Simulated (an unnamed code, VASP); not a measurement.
**CdTe in two plane-wave programs**

One calculation is typed for both programs; each brings its own data sets. How far apart do they land? The cell is taken from a series of runs on this material, whose earlier steps may have relaxed, scaled, displaced or heated it; both programs get it as it stands.

Method: plane waves, with VASP 6.6.1 beside it; BLYP, in the unnamed code.

**1. Starting point**

The structure is cubic, space group F-43m (No. 216). Conventional cell: a = 6.410 Å, b = 6.410 Å, c = 6.410 Å, α = 90.00°, β = 90.00°, γ = 90.00°. Cd has 4 Te at 2.78 Å nearest. Nearest to Te lie 4 Cd at 2.78 Å. Farther neighbours and most contacts between anions are not listed.

Structure file:

```
Cd Te
1.0
     0.00000    3.20500    3.20500
     3.20500    0.00000    3.20500
     3.20500    3.20500    0.00000
Cd Te
1 1
Cartesian
  0.0000 0.0000 0.0000
  4.8075 4.8075 4.8075
```

**2. VASP: single point, BLYP**

With cell and atoms fixed, the geometry can't cause a difference; cores, projectors, grids and the points listed under the comparison can.

Lines of VASP's logs that name or quote its potential files are left out.

INCAR

```
  AGGAC = 1.0
  AGGAX = 1.0
  ALDAC = 0.0
  ALDAX = 1.0
  ALGO = Normal
  EDIFF = 1E-6
  ENCUT = 520
  GGA = B5
  ISIF = 2
  ISMEAR = 0
  LASPH = True
  LCHARG = True
  LELF = True
  LREAL = False
  LVHAR = True
  LWAVE = False
  NBANDS = 16
  NELM = 60
  PREC = Accurate
  SIGMA = 0.01
```

POSCAR

```
CdTe
1.0
    0.0000000000      3.2050000000      3.2050000000
    3.2050000000      0.0000000000      3.2050000000
    3.2050000000      3.2050000000      0.0000000000
Cd Te
1 1
Direct
    0.0000000000      0.0000000000      0.0000000000
    0.7500000000      0.7500000000      0.7500000000
```

KPOINTS

```
k-points
0
Gamma
  8 8 8
```

The projector-augmented-wave data sets are Cd and Te (PBE family, release 64).

The run is started by

```bash
$ mpirun -np 1 vasp_std > vasp.out
```

Numbers of over 12 decimals in the logs are rounded to 6 here.

Log:

```text
[banner, memory and clock lines left out]
POSCAR found type information on POSCAR CdTe
 POSCAR found :  2 types and       2 ions
|                                                                             |
|                                                                             |
|     You enforced a specific xc type in the INCAR file but a different       |
|     [... a line on the potential file left out ...]
|     I HOPE YOU KNOW WHAT YOU ARE DOING!                                     |
|                                                                             |

 LDA part: xc-table for (Slater(with rela. corr.)+VWN5), standard interpolation
 POSCAR, INCAR and KPOINTS ok, starting setup
 FFT: planning ... GRIDC
 FFT: planning ... GRID_SOFT
 FFT: planning ... GRID
 WAVECAR not read
 entering main loop
N       E                     dE             d eps       ncg     rms          rms(c)
DAV:   1     0.104583587047E+03    0.10458E+03   -0.84342E+03   944   0.983E+02
DAV:   2    -0.322578832936E+00   -0.10491E+03   -0.99755E+02  1096   0.239E+02
DAV:   3    -0.385284954859E+01   -0.35303E+01   -0.35256E+01  1144   0.458E+01
DAV:   4    -0.388521562075E+01   -0.32366E-01   -0.32365E-01  1416   0.391E+00
DAV:   5    -0.388531453550E+01   -0.98915E-04   -0.98915E-04  1200   0.184E-01    0.565E+00
DAV:   6    -0.361600676764E+01    0.26931E+00   -0.48864E-01  1160   0.868E+00    0.462E+00
DAV:   7    -0.359940478908E+01    0.16602E-01   -0.12279E-01  1080   0.226E+00    0.189E+00
DAV:   8    -0.359995502099E+01   -0.55023E-03   -0.11040E-02  1024   0.121E+00    0.495E-01
DAV:   9    -0.360011202612E+01   -0.15701E-03   -0.88418E-04  1072   0.336E-01    0.129E-01
DAV:  10    -0.360013482774E+01   -0.22802E-04   -0.10571E-04  1168   0.903E-02    0.711E-02
DAV:  11    -0.360015085249E+01   -0.16025E-04   -0.48119E-05  1056   0.526E-02    0.337E-02
DAV:  12    -0.360014888964E+01    0.19628E-05   -0.55356E-06  1064   0.182E-02    0.163E-02
DAV:  13    -0.360014872470E+01    0.16494E-06   -0.58012E-07   696   0.390E-03
   1 F= -.36001487E+01 E0= -.36001487E+01  d E =-.275881E-30
```

Parts of OUTCAR (step 2):

```text
 ion  position               nearest neighbor table
   1  0.000  0.000  0.000-   2 2.78   2 2.78   2 2.78   2 2.78
   2  0.750  0.750  0.750-   1 2.78   1 2.78   1 2.78   1 2.78

----------------------------------------------------------------------------------------

  volume of cell :      65.8437

  direct lattice vectors                    reciprocal lattice vectors
     0.000000000  3.205000000  3.205000000    -0.156006240  0.156006240  0.156006240
     3.205000000  0.000000000  3.205000000     0.156006240 -0.156006240  0.156006240
     3.205000000  3.205000000  0.000000000     0.156006240  0.156006240 -0.156006240

 Following reciprocal coordinates:
            Coordinates               Weight
  0.000000  0.000000  0.000000      1.000000
  0.125000  0.000000  0.000000      8.000000
  0.250000  0.000000  0.000000      8.000000
  0.375000  0.000000  0.000000      8.000000
  0.500000  0.000000  0.000000      4.000000
  0.125000  0.125000  0.000000      6.000000
  0.250000  0.125000  0.000000     24.000000
  0.375000  0.125000  0.000000     24.000000
  0.500000  0.125000  0.000000     24.000000
 -0.375000  0.125000  0.000000     24.000000
 -0.250000  0.125000  0.000000     24.000000
 -0.125000  0.125000  0.000000     12.000000
  0.250000  0.250000  0.000000      6.000000
  0.375000  0.250000  0.000000     24.000000
  0.500000  0.250000  0.000000     24.000000
 -0.375000  0.250000  0.000000     24.000000
 -0.250000  0.250000  0.000000     12.000000
  0.375000  0.375000  0.000000      6.000000
  0.500000  0.375000  0.000000     24.000000
 -0.375000  0.375000  0.000000     12.000000
  0.500000  0.500000  0.000000      3.000000
  0.375000  0.250000  0.125000     24.000000
  0.500000  0.250000  0.125000     48.000000
 -0.375000  0.250000  0.125000     24.000000
 [... further k-points ...]
   k-points           NKPTS =     29   k-points in BZ     NKDIM =     29   number of bands    NBANDS=     16
   number of dos      NEDOS =    301   number of ions     NIONS =      2
   total plane-waves  NPLWV =  46656
[...]
8       2.2553      2.00000
      9       2.8768      2.00000
     10       5.4100      0.00000
     11       7.6245      0.00000
     12       8.0055      0.00000
     13       8.5553      0.00000
     14      11.1141      0.00000
     15      11.7689      0.00000
     16      12.4130      0.00000

 k-point    13 :       0.2500    0.2500    0.0000
  band No.  band energies     occupation
      1      -8.0277      2.00000
      2      -5.3101      2.00000
      3      -5.3101      2.00000
      4      -5.2261      2.00000
      5      -5.0958      2.00000
      6      -5.0827      2.00000
      7       0.3325      2.00000
      8       1.9290      2.00000
      9       1.9290      2.00000
     10       6.0277      0.00000
     11       6.4759      0.00000
     12       9.6175      0.00000
     13       9.6175      0.00000
     14      10.0440      0.00000
     15      13.1261      0.00000
     16      13.9542      0.00000

 k-point    14 :       0.3750    0.2500    0.0000
  band No.  band energies     occupation
      1      -7.9121      2.00000
      2      -5.2918      2.00000
      3      -5.2802      2.00000
      4      -5.1874      2.00000
      5      -5.0913      2.00000
      6      -4.9194      2.00000
      7      -0.4841      2.00000
      8       1.4546      2.00000
      9       1.6569      2.00000
     10       6.0673      0.00000
     11       6.7194      0.00000
     12       9.3825      0.00000
     13      10.0701      0.00000
     14      11.4920      0.00000
     15      13.5377      0.00000
     16      14.2907      0.00000

 k-point    15 :       0.5000    0.2500    0.0000
  band No.  band energies     occupation
      1      -7.8277      2.00000
      2      -5.2897      2.00000
      3      -5.2687      2.00000
      4      -5.1574      2.00000
      5      -5.0951      2.00000
      6      -4.6733      2.00000
      7      -1.1596      2.00000
      8       0.9023      2.00000
      9       1.6236      2.00000
     10       6.0738      0.00000
     11       7.6468      0.00000
     12       9.3866      0.00000
     13       9.8953      0.00000
     14      12.3006      0.00000
     15      13.7689      0.00000
     16      14.3222      0.00000

 [... further k-points ...]

------------------------ aborting loop because EDIFF is reached ----------------------------------------

  FORCE on cell =-STRESS in cart. coord.  units (eV):
  Direction    XX          YY          ZZ          XY          YZ          ZX
  --------------------------------------------------------------------------------------
  augment     7.58996     7.58996     7.58996    -0.00001    -0.00001    -0.00001
  -------------------------------------------------------------------------------------
  Total        2.9804417      2.9804417      2.9804417     -0.0000000      0.0000000      0.0000000
  in kB       72.5232256     72.5232256     72.5232256     -0.0000000      0.0000000      0.0000000
  external PRESSURE =      72.5232256 kB  Pullay stress =       0.0000000 kB

 VOLUME and BASIS-vectors are now :
 -----------------------------------------------------------------------------
  energy-cutoff  :      520.00
  volume of cell :       65.84
      direct lattice vectors                 reciprocal lattice vectors
     0.000000000  3.205000000  3.205000000    -0.156006240  0.156006240  0.156006240
     3.205000000  0.000000000  3.205000000     0.156006240 -0.156006240  0.156006240
     3.205000000  3.205000000  0.000000000     0.156006240  0.156006240 -0.156006240

 POSITION                                       TOTAL-FORCE (eV/Angst)
 -----------------------------------------------------------------------------------
      0.00000      0.00000      0.00000         0.000000      0.000000      0.000000
      4.80750      4.80750      4.80750        -0.000000     -0.000000     -0.000000
 -----------------------------------------------------------------------------------
    total drift:                               -0.000001     -0.000001     -0.000001

  FREE ENERGIE OF THE ION-ELECTRON SYSTEM (eV)
  ---------------------------------------------------
  free  energy   TOTEN  =        -3.6001487247 eV

  energy  without entropy=       -3.6001487247  energy(sigma->0) =       -3.60014872

[... 9 further parts left out ...]
```

The run ends at a pressure of 7.25 GPa.

**3. The unnamed code: single point, BLYP**

The unnamed code runs on its default PAW (the set named soft_2) files.

The same cell, functional (in two slightly different forms), mesh and smearing now go to the unnamed code, which takes its cutoff from its data sets.

input.yaml

```yaml
crystal:
  lattice:
    - [0.0, 3.205, 3.205]
    - [3.205, 0.0, 3.205]
    - [3.205, 3.205, 0.0]
  atoms:
    - { symbol: Cd, position: [0.0, 0.0, 0.0] }
    - { symbol: Te, position: [0.75, 0.75, 0.75] }
kpoints:
  mp_grid: { grid: [8, 8, 8] }
  band_path:
    path:
      - [[0.0, 0.0, 0.0], [-0.5, -0.5, 0.0], [-0.375, -0.375, 0.25]]
      - [[-0.375, 0.0, 0.375], [0.0, 0.0, 0.0], [0.0, 0.0, 0.5], [-0.5, -0.25, 0.25], [-0.5, -0.5, 0.0]]
    npoints: 8
hamiltonian:
  xc: blyp
scf:
  occupations: { method: gaussian, width: 0.01 }
  n_extra_bands: 8
output:
  eigenvalues: true
  boltztrap: { nscf_kmesh: [18, 18, 18] }
checkpoint:
  read: start.run
  write: ck
  compress: false
  write_wavefunctions: false
  write_every: 100000
```

The run is started by

```bash
$ dft run input.yaml --threads 4 --pin off --max-ram 9216MiB --backend cpu --events-out ev --progress --plain --runs-dir out
```

Log:

```text
scf.n_extra_bands = 8 over 18 filled bands (N_el = 36.0): the run solves 26 bands
Engine: dft, x86_64-unknown-linux-gnu
Pseudopotentials: kind: paw
Pseudopotential: Cd, paw, valence charge 20, recommended cutoff 420 eV (normal), Cd.paw
Pseudopotential: Te, paw, valence charge 16, recommended cutoff 420 eV (normal), Te.paw
Functional definition: BLYP
  parameter beta = 0.0042
  parameter a = 0.04918
  parameter b = 0.132
  parameter c = 0.2533
  parameter d = 0.349
  exchange = b88_x(beta = beta)
  correlation = lyp_c(a = a, b = b, c = c, d = d)
Crystal: 2 atoms, lattice volume = 65.844 Å³
Basis set: ecut = 420 eV, 1243 PW (Γ), exchange–correlation on 64×64×64 points (8 copies of the dense FFT grid, shifted against one another)
Bands: 26, of which v1, the nominal top of the filled ones, is band 18 counted from 1 (17 counted from 0)
Symmetry: 24 space group operations
Space group: F-43m (ITA 216), of the structure as read, at distance tolerance 4.0e-5 Å
k-points: 29 of 512 (time reversal used)
Non-local potential: Cd, projectors of the file, l = 0: 3, l = 1: 2, l = 2: 2, l = 3: 1
Non-local potential: Te, projectors of the file, l = 0: 2, l = 1: 2, l = 2: 2, l = 3: 2
PAW form: soft (Blöchl's): semilocal exchange-correlation on the pseudo side does not see the compensation charge
PAW frozen core: Cd, regenerated for the run's functional, and the local potential with it (the file was generated under x = pbe(κ = 0.804, μ = 0.219515), c = pbe(β = 0.066725))
PAW frozen core: Te, regenerated for the run's functional, and the local potential with it (the file was generated under x = pbe(κ = 0.804, μ = 0.219515), c = pbe(β = 0.066725))
PAW one-centre angular grid: Cd, 590 points (default); XC on 64 Gauss nodes
PAW one-centre angular grid: Te, 590 points (default); XC on 64 Gauss nodes
Initial density: read from a saved state, or passed on in memory by an earlier SCF of this step, an earlier step, the calling program or the single point that the run made first
Stability of the state it starts from, as read at its close in the unpolarized treatment: not read negative (Ritz values of 1 − χ₀K, real part plus size of imaginary part, from 0.92 to 1.2, by its mixing steps under the symmetry group of the SCF that read it)
Initial wavefunctions: pseudopotential atomic-orbital guess
Functional: x = b88, c = lyp
iter 1 solved again at ethr=8.72e-8 eV; its pass at ethr=3.10e-3 eV (dr2=3.14e-5 eV) is discarded
SCF iter   1: F=—  HF=-15268.159966 eV  |F-HF|=—  |Δ(HF+E_count)|=         —  Δρ=1.12e-5  dr2=5.00e-8  ethr=8.72e-8  ⟨swp⟩=3.9  Hψ=5850  notcnv=0
preconditioner: auto → none  [insulator: Δε(μ)=0.782 eV  Ē_g=14.251 eV  σ=0.010 eV  W_gap=1.00  n_scr=14 (ndim 8)  ℏωp=19.4 eV  f_vac=0.180  D(μ)=0.00/eV (n_scr^D=0)  ε∞_Penn≈2.9]
SCF iter   2: F=-15268.159965 eV  HF=-15268.159965 eV  |F-HF|=2.22e-9  |Δ(HF+E_count)|=   1.56e-7  Δρ=3.29e-6  dr2=5.43e-9  ethr=1.39e-10  ⟨swp⟩=5.7  Hψ=2635  notcnv=0
SCF 1 converged in 2 iterations: F = -15268.159965 eV  dr2 = 5.43e-9
  greatest PAW one-centre occupation: 1.000 electrons in one spin orbital (limit 2), on the Cd atom at site 0 (counted from 0), in its partial waves of l = 0
NSCF: frozen V_eff on 50 k-points
NSCF: frozen V_eff on 195 k-points
SCF converged after 2 iterations
Free energy (F): -15268.159965 eV
Harris-Foulkes:  -15268.159965 eV  (|F-HF|=2.22e-9)
Internal energy: -15268.159965 eV  (E = F + TS)
E sigma→0 (E₀):  -15268.159965 eV
Fermi energy:    8.717125 eV
--- Per-component energies (eV) ---
  E_band       = -762.286136
  E_kinetic    = 688.444080
  E_local      = -5345.740554  (includes V_loc(G=0)·N_el)
  E_nonlocal   = -281.730484
  E_hartree    = 2706.023736
  E_xc         = -298.331032
  E_vxc        = -321.363930  (∫ρ·V_xc dr)
  E_paw        = -8782.133085  (= ΣΔE_a)
  E_vpaw       = -913.939502  (= ΣTr[D̂ρ^β])
  E_aug_tail   = -0.000228  (compensation charges beyond the density's cutoff)
  E_ewald      = -3954.745301
  E_core_change = 0.052902  (= ΣΔE_core)
  E_smearing   = -0.000000  (= −TS)
  E_closure    = 0.000000  (closes the sum)
  Σ components = -15268.159965   (vs F -15268.159965, Δ=0.00e0)
--- Band table (eV; the first three rows and the last of 29) ---
  k-point 0: bands = [... 14 lower, 0.1571, 8.3261, 8.3261, 8.3261, 9.1080, 12.9595, 12.9595, 12.9595, ... 4 higher]
  k-point 1: bands = [... 14 lower, 0.1561, 7.0680, 8.1814, 8.1814, 9.9935, 12.9762, 13.1769, 13.1769, ... 4 higher]
  k-point 2: bands = [... 14 lower, 0.1565, 5.5152, 7.8755, 7.8755, 10.3252, 13.5267, 13.5267, 13.8068, ... 4 higher]
  k-point 28: bands = [... 14 lower, 0.7662, 3.9808, 5.9186, 6.0354, 12.6177, 13.1157, 13.9659, 14.7753, ... 4 higher]
```

It took 4.6 s on 4 threads of Intel Xeon Platinum 8488C (Sapphire Rapids), shared host; peak memory 0.51 GiB.

**4. Differences**

Known differences besides the potentials themselves: the data sets hold 36 valence electrons in the unnamed code (on its default PAW (the set named soft_2) files) and 18 in VASP; the cutoff is 420 eV in the unnamed code and 520 eV in VASP; the unnamed code makes its cores anew for this functional, VASP keeps those of its PBE data sets; VASP's log shows a relativistic correction to its local exchange, the unnamed code's none. Total energies have different zeros and are not compared.

The two programs side by side:

| quantity | unnamed code | VASP | difference |
| --- | --- | --- | --- |
| gap on the k mesh (eV) | 0.782 | 0.822 | -0.040 |

A gap on the mesh is an upper bound, since the band edges may lie between its points.

**5. Results**

```yaml
difference_in_gap_on_the_k_mesh_single_point_blyp: -0.040 eV
```

**Reading.** The difference in gap on the k mesh is -0.040 eV (single point, BLYP), within the 0.08 eV picked in this series as the mark of a large difference. The data sets hold unlike numbers of valence electrons (36 in the unnamed code and 18 in VASP), so part of the differences may come from the potentials. How closely two codes agree says nothing of how well the functional describes the real material.

[Lines on the potential files, build, host, timing and source positions are cut from VASP's logs without a mark.]

[Logs are printed without paths, hosts, clocks, repeated set-up lines and the standing remarks that a program may print on its own settings, such as how far it seeks lower states.]

[Hosts, paths, dates, database ids (printed as entryN), source tags and the programs' standing remarks are cut or masked in the printed files.]

[VASP runs that did not converge can be left out without a line of their own.]
